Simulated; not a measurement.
Settings compared: BaAg₂SnSe₄

Input:

```yaml
crystal:
  lattice:
    - [-3.56553501, 3.75795785, 4.17793071]
    - [3.56553501, -3.75795785, 4.17793071]
    - [3.56553501, 3.75795785, -4.17793071]
  atoms:
    - { symbol: Ba, position: [0.0, 0.0, 0.0] }
    - { symbol: Sn, position: [0.5, 0.5, 0.0] }
    - { symbol: Ag, position: [0.69269, 0.19269, 0.5] }
    - { symbol: Ag, position: [0.30731, 0.80731, 0.5] }
    - { symbol: Se, position: [0.52386, 0.53313, 0.40103] }
    - { symbol: Se, position: [0.1321, 0.12283, 0.59897] }
    - { symbol: Se, position: [0.47614, 0.87717, 0.00927] }
    - { symbol: Se, position: [0.8679, 0.46687, 0.99073] }
  symmetry: { tolerance: 0.0003 }
kpoints:
  mp_grid: { grid: [4, 4, 4], shift: [0, 0, 0] }
magnetization:
  spin_polarized: false
scf:
  occupations: { method: fermi_dirac, width: 0.023 }
hamiltonian:
  pseudopotentials: { kind: paw }
  xc: r2scan
basis:
  ecutwfc: 500
output:
  forces: true
  stress: true
  eigenvalues: true
  write_density: true
  write_potential: true
  elf: true
  volumetric_format: npy
```

The command:

```bash
dft run input.yaml --threads 1 --pin off --max-ram 2560MiB --backend cpu --events-out ev --progress --plain --runs-dir out
```

Origin of the cell: a database entry, scaled a little.

Output of this run (shortened):

```
SCF iter   1: F=—  HF=-49130.445228 eV  Δρ=6.84e-3  dr2=1.26e-1  dr2_τ=2.58e-2  defer=31
SCF iter   2: F=—  HF=-49130.480626 eV  Δρ=3.20e-3  dr2=2.02e-2  dr2_τ=1.99e-3  defer=114
SCF iter   3: F=—  HF=-49130.479310 eV  Δρ=1.21e-3  dr2=3.65e-3  dr2_τ=1.25e-4  defer=114
SCF iter   4: F=—  HF=-49130.479229 eV  Δρ=2.79e-4  dr2=1.58e-4  dr2_τ=6.54e-6  defer=114
SCF iter   5: F=—  HF=-49130.479299 eV  Δρ=6.20e-5  dr2=7.54e-6  dr2_τ=4.85e-7  defer=114
SCF iter   6: F=—  HF=-49130.479212 eV  Δρ=1.84e-5  dr2=9.85e-7  dr2_τ=6.45e-8  defer=114
SCF iter   7: F=—  HF=-49130.479212 eV  Δρ=6.28e-6  dr2=1.07e-7  dr2_τ=7.84e-9  defer=114
SCF iter   8: F=-49130.479212 eV  HF=-49130.479212 eV  Δρ=1.47e-6  dr2=8.58e-9  dr2_τ=1.28e-10
SCF 1 converged in 8 iterations: F = -49130.479212 eV  dr2 = 8.58e-9
SCF converged after 8 iterations
Free energy (F): -49130.479212 eV
Harris-Foulkes:  -49130.479212 eV  (|F-HF|=4.55e-9)
Internal energy: -49130.479210 eV  (E = F + TS)
E sigma→0 (E₀):  -49130.479211 eV
Entropy (-TS):   -0.000002 eV (-0.000 meV/atom)
Fermi energy:    9.213566 eV
--- Per-component energies (eV) ---
  E_band       = -2524.428029
  E_kinetic    = 1888.714276
  E_local      = -18739.210479  (includes V_loc(G=0)·N_el)
  E_nonlocal   = -2191.129174
  E_hartree    = 9041.053297
  E_xc         = -1280.410442
  E_vxc        = -1198.820465  (∫ρ·V_xc dr)
  E_paw        = -24963.618141  (= ΣΔE_a)
  E_vpaw       = -438.370426  (= ΣTr[D̂ρ^β])
  E_aug_tail   = -0.000711  (compensation charges beyond the density's cutoff)
  E_vtau       = 72.278596  (kinetic-family band-sum trace: ∫τ·v_τ [+ j·A + Jᵃ·Aᵃ] dr)
  E_ewald      = -12878.605868
  E_core_change = -7.271967  (= ΣΔE_core)
  E_smearing   = -0.000002  (= −TS)
  Σ components = -49130.479212   (vs F -49130.479212, Δ=0.00e0)
--- Forces (eV/Å), atoms counted from 1 ---
  atom   1  Ba     0.000000     0.000000     0.000000
[… 2 lines left out …]
  atom   4  Ag     0.000000     0.000000     0.102264
  atom   5  Se     0.032651     0.081811    -0.089241
  atom   6  Se    -0.032651    -0.081811    -0.089241
  atom   7  Se     0.032651    -0.081811     0.089241
  atom   8  Se    -0.032651     0.081811     0.089241
  max |Σ_I F_I| component: 1.39e-17 eV/Å
--- Stress (GPa, compression-positive) ---
        0.979202       0.000000       0.000000
        0.000000       0.847043       0.000000
        0.000000       0.000000       0.829336
  P = ⅓ Tr σ = 0.8852 GPa (8.852 kbar)
```

The same input was run again with these changes:

1. `hamiltonian.hubbard` default → { sites: [{ species: Ag, l: d, u_eff: 1.0 }], double_counting: fll }
2. `scf.occupations.method` fermi_dirac → methfessel_paxton; `scf.occupations.width` 0.023 → 0.05
3. `basis.ecutwfc` 500 → "600 eV"; `hamiltonian.dispersion` default → d3bjatm
4. `kpoints.mp_grid.grid` [4, 4, 4] → [6, 6, 6]; `scf.n_extra_bands` default → 8

| run | end | SCF iterations | P (GPa) | max force component (eV/Å) | gap on mesh (eV) | moment (μB) | ΔE(σ→0) (meV/atom) |
| --- | --- | --- | --- | --- | --- | --- | --- |
| base | converged | 8 | 0.89 | 0.102 | 0.41 | – | 0 |
| 1 | converged | 10 | 0.99 | 0.093 | 0.49 | – | – |
| 2 | converged | 8 | 0.89 | 0.102 | 0.41 | – | 0.00 |
| 3 | converged | 8 | 0.15 | 0.097 | 0.41 | – | – |
| 4 | converged | 8 | 0.89 | 0.102 | 0.41 | – | -0.01 |

Energies are compared only where functional, datasets, charge and starting cell are the same.

The base run took 67 s on 1 thread of Intel(R) Xeon(R) Platinum 8259CL CPU @ 2.50GHz (Skylake/Cascade Lake), on a shared host, peak memory 1.1 GiB, from the program's own first density.
